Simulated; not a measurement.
Notes on Ba$_{3}$Lu$_{4}$O$_{9}$

```yaml
crystal:
  lattice:
    - [3.03851, 5.26286, 0.00000]
    - [-3.03851, 5.26286, 0.00000]
    - [0.00000, -3.50857, 8.31535]
  atoms:
    - { symbol: Lu, position: [0.43730, 0.43730, 0.31190] }
    - { symbol: Ba, position: [0.00000, 0.00000, 0.00000] }
    - { symbol: Lu, position: [0.86800, 0.86800, 0.60400] }
    - { symbol: Ba, position: [0.17470, 0.17470, 0.52410] }
    - { symbol: Lu, position: [0.73310, 0.73310, 0.19930] }
    - { symbol: Lu, position: [0.31780, 0.31780, 0.95340] }
    - { symbol: Ba, position: [0.58680, 0.58680, 0.76040] }
    - { symbol: O, position: [0.14600, 0.03200, 0.77100] }
    - { symbol: O, position: [0.59300, 0.14600, 0.77100] }
    - { symbol: O, position: [0.03200, 0.59300, 0.77100] }
    - { symbol: O, position: [0.11200, 0.59200, 0.41700] }
    - { symbol: O, position: [0.71300, 0.11200, 0.41700] }
    - { symbol: O, position: [0.59200, 0.71300, 0.41700] }
    - { symbol: O, position: [0.05600, 0.47600, 0.10800] }
    - { symbol: O, position: [0.57600, 0.05600, 0.10800] }
    - { symbol: O, position: [0.47600, 0.57600, 0.10800] }
```

The numbers come from plane-wave PAW DFT: PBE, no spin polarisation, 420 eV, 5×5×5 Γ-centred k points, fermi-dirac occupations (width 0.1 eV). Nothing was relaxed.

**Formation energy.** -3.06 eV an atom against the elements' usual phases (free molecules for gases, crystals otherwise, with no correction for O₂ or N₂), so it is bound against them; other compounds may still compete. Relaxing would lower it.
**Electronic structure.** The gap on the k mesh is 3.33 eV; the mesh may miss the band edges, so the true gap of this level can be smaller.
**Stress.** The pressure is 3.5 GPa (compression positive), so with the atoms held at these fractions the cell would first expand; the forces are large, so a full relaxation may end otherwise. The principal stresses 2.7, 2.7, 5.1 GPa differ, so its shape would change too.
**Contacts.** Lu–O at 2.03 Å: least valence density 0.75 e/Å³ and ELF 0.20 there. Ba–O at 2.60 Å: least valence density 0.29 e/Å³ and ELF 0.15 there, a closed-shell (ionic or weak) contact. These are pseudo-fields; inside the PAW spheres they differ from the all-electron ones.
**Forces.** The largest is on Lu5: 4.28 eV/Å, components (0.00, 0.00, 4.28). It makes 112° with the line to a nearest neighbour, O16 at 2.03 Å.

Origin: a database entry at a rescaled volume. Caveats: an odd or shifted mesh can miss the band edges, so this level's true gap may be smaller; forces this large suggest misplaced atoms in the database entry; atoms or cell far from equilibrium.

Cost: the run behind this (16 atoms in its input) took 3.6 min (wall time) on one thread (processor not recorded). The program was a development build.
